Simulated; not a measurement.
AlGaN2: what symmetry allows forces and stress to be

```yaml
crystal:
  lattice:
    - [2.94134, 0.00000, 0.00000]
    - [-1.47067, 2.73476, -0.16343]
    - [0.00000, -0.30581, 5.11799]
  atoms:
    - { symbol: Al, position: [0.99809, 0.99617, 0.98823] }
    - { symbol: Ga, position: [0.67371, 0.34743, 0.50948] }
    - { symbol: N, position: [0.66497, 0.32995, 0.12123] }
    - { symbol: N, position: [0.99656, 0.99312, 0.61746] }
```

The calculation used an electronic-structure code, DFT PBE, scalar-relativistic, plane waves, PAW.

Cutoff 420 eV; k points 12×12×6 on the computed 4-atom cell (Γ-centred); Gaussian smearing, width 0.02 eV; no spin polarisation.

This distorted cell has space group Cm, with 2 operations.

**Question.** Without a calculation: in which directions can each atom feel a force?

**Answer.** A force must be left unchanged by every operation that keeps its atom in place, so it lies in the space that those operations leave fixed. Atoms that the group maps onto each other feel forces of one size.
```
atom site symmetry operations at the site equivalent to atom allowed force (Cartesian)
 Al1              m                       2                   1  in the plane normal to (1.00, 0.00, 0.00)
 Ga2              m                       2                   2  in the plane normal to (1.00, 0.00, 0.00)
  N3              m                       2                   3  in the plane normal to (1.00, 0.00, 0.00)
  N4              m                       2                   4  in the plane normal to (1.00, 0.00, 0.00)
```

That leaves 8 independent force components of 12, tied by 2 conditions that the forces sum to zero, so 6 remain. A relaxation in this cell that keeps the symmetry moves the atoms in these directions alone.

**Question.** And the stress tensor?

**Answer.** It must be invariant under the point group, which leaves 4 independent components: xz, xy vanish.

**Question.** Do the computed values obey this?

**Answer.** Yes. Forces (eV/Å):
```
Al1  0.000 -0.832  1.069
Ga2  0.000 -1.671 -2.247
N3   0.000  1.066 -0.605
N4   0.000  1.436  1.783
```

Stress (GPa, compression positive, xx yy zz yz xz xy): 37.15 21.04 8.55 16.08 0.00 0.00. The program imposes the same operations on density, forces and stress, so this confirms the analysis and is no independent test of the calculation.

The PBE single point behind this (4 atoms in its input) took 24 s on one thread (processor not recorded). Command: `dft run input.yaml --threads 1 --pin off --max-ram 1331MiB --backend cpu --events-out ev --progress --plain --runs-dir out`. The program was a development build.
